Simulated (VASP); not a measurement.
The system is CaFeO2.

```xyz
4
Lattice="3.8908 0.0000 0.0000 0.0000 3.8908 0.0000 0.0000 0.0000 3.3543" Properties=species:S:1:pos:R:3 pbc="T T T"
Fe    0.0000    0.0000    0.0000
Ca    1.9454    1.9454    1.6772
O     0.0000    1.9454    0.0000
O     1.9454    0.0000    0.0000
```

| Property | Result |
| --- | --- |
| Program | VASP 6.6.1 |
| Task | single point |
| Functional | PBE |
| Potentials or basis | VASP PAW PBE potentials, release 64 (Fe, Ca_sv, O) |
| Cutoff | 520 eV |
| k mesh | 7 × 7 × 8 |
| Occupations | fermi-dirac, width 0.05 eV |
| Spin | collinear spin, ferromagnetic start |
| Starting moments | [3.0, 0.0, 0.0, 0.0] μB |

On this cell: pressure -4.7 GPa; largest force under 0.003 eV/Å; net moment 3.21 μB per cell; site moments Fe +2.96; Ca -0.02; O +0.13 μB; band gap on the k mesh none (metal or under the smearing width).

The same run follows on a disturbed copy (atoms moved at random, drawn with an rms of 0.05 Å):

```
Fe Ca O
1.0
     3.89079    0.00000    0.00000
     0.00000    3.89079    0.00000
     0.00000    0.00000    3.35433
Fe Ca O
1 1 2
Direct
  0.99551 0.00198 0.02344
  0.50550 0.51670 0.49972
  0.01080 0.48305 0.00773
  0.50496 0.99551 0.01383
```

Q: What changes?

A: The energy (extrapolated to zero smearing) moves by +17.0 meV/atom; pressure -3.9 GPa; largest force 1.022 eV/Å; net moment 3.21 μB per cell; site moments Fe +2.96; Ca -0.02; O +0.13 μB; band gap on the k mesh none (metal or under the smearing width).

Forces on the atoms (eV/Å):
```
Fe   0.540 -0.614 -0.447
Ca  -0.085 -0.280  0.156
O   -0.198  0.988  0.170
O   -0.257 -0.094  0.121
```

Stress tensor (GPa, compression positive):
```
-3.16  0.15  0.03
 0.15 -2.10 -0.36
 0.03 -0.36 -6.43
```

Caveats: a cell with one magnetic atom can't hold antiferromagnetic order, which such compounds often take; semilocal functionals often make such compounds metallic where correlation or magnetic order opens a gap, which also shifts bond lengths.

Of two timed runs behind this (PBE single point; inputs of 4 atoms), the shorter took 2.3 min of wall time and the longer 9.5 min, on one MPI rank of Intel Xeon Platinum 8488C (Sapphire Rapids). Launch command: `mpirun -np 1 vasp_std > vasp.out`. The hosts were shared with other jobs, which can slow a run.
